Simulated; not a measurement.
Sr$_{2}$CrSbO$_{6}$: Heisenberg model from the force theorem

These are results of DFT PBE+U, scalar-relativistic, plane waves, PAW, not measurements.

```yaml
crystal:
  lattice:
    - [4.89095, -2.82077, 0.00000]
    - [4.89095, 2.82077, 0.00000]
    - [-3.31255, 0.00000, 4.63122]
  atoms:
    - { symbol: Sr, position: [0.25037, 0.25037, 0.24631] }
    - { symbol: Sr, position: [0.74963, 0.74963, 0.75369] }
    - { symbol: Cr, position: [0.00000, 0.00000, 0.50000] }
    - { symbol: Sb, position: [0.50000, 0.50000, 0.00000] }
    - { symbol: O, position: [0.74819, 0.74819, 0.30691] }
    - { symbol: O, position: [0.25181, 0.25181, 0.69309] }
    - { symbol: O, position: [0.28317, 0.78015, 0.78386] }
    - { symbol: O, position: [0.78015, 0.28317, 0.78386] }
    - { symbol: O, position: [0.71683, 0.21985, 0.21614] }
    - { symbol: O, position: [0.21985, 0.71683, 0.21614] }
```

```
plane-wave cutoff                                : 420 eV
Γ-centred k-mesh                                 : 6×6×6
occupation rule                                  : Fermi–Dirac smearing, 0.05 eV
U_eff on Löwdin-orthogonalised atomic d orbitals : Cr 3.7 eV
list of starting moments (μB, in atom order)     : 0 0 3 0 0 0 0 0 0 0
check for lower electronic states after the SCF  : on
```

The cell is taken as given, not relaxed at this level: it stands at -1.1 GPa with forces up to 0.12 eV/Å, and couplings move with the geometry.

Converged site moments (μB): Cr +2.50. Site moments are spin moments in atom-centred spheres that scale with the neighbour distance. Atoms are counted from 1 in the order above. Couplings come from the magnetic force theorem on a 6×6×6 mesh, for E = −Σ J e·e over ordered pairs of unit vectors, so positive J favours parallel moments.

(1) What are the nearest couplings and the ordering temperature?

Results:

(1) The couplings:

```
atom partner distance (Å) J (meV) count
 Cr3      Cr3          5.64    -0.24      2
 Cr3      Cr3          5.65     0.32      4
 Cr3      Cr3          5.65     0.48      4
 Cr3      Cr3          5.69     0.04      2
 Cr3      Cr3          7.96     0.01      2
 Cr3      Cr3          8.02     0.00      4
 Cr3      Cr3          9.75     0.00      4
 Cr3      Cr3          9.77     0.00      4
 Cr3      Cr3          9.78     0.00      4
 Cr3      Cr3          9.78     0.00      2
 Cr3      Cr3          9.79     0.00      2
 Cr3      Cr3          9.83     0.00      4
```

With all couplings within the mesh's reach, farther shells too, the ordering temperature for classical moments is 22 K in mean field, which tends to overestimate it, and 15 K in the random-phase (Tyablikov) approximation.

The run behind this (10 atoms in its input) took 4.4 min (wall time) on 2 threads (processor not recorded). The program was a development build.
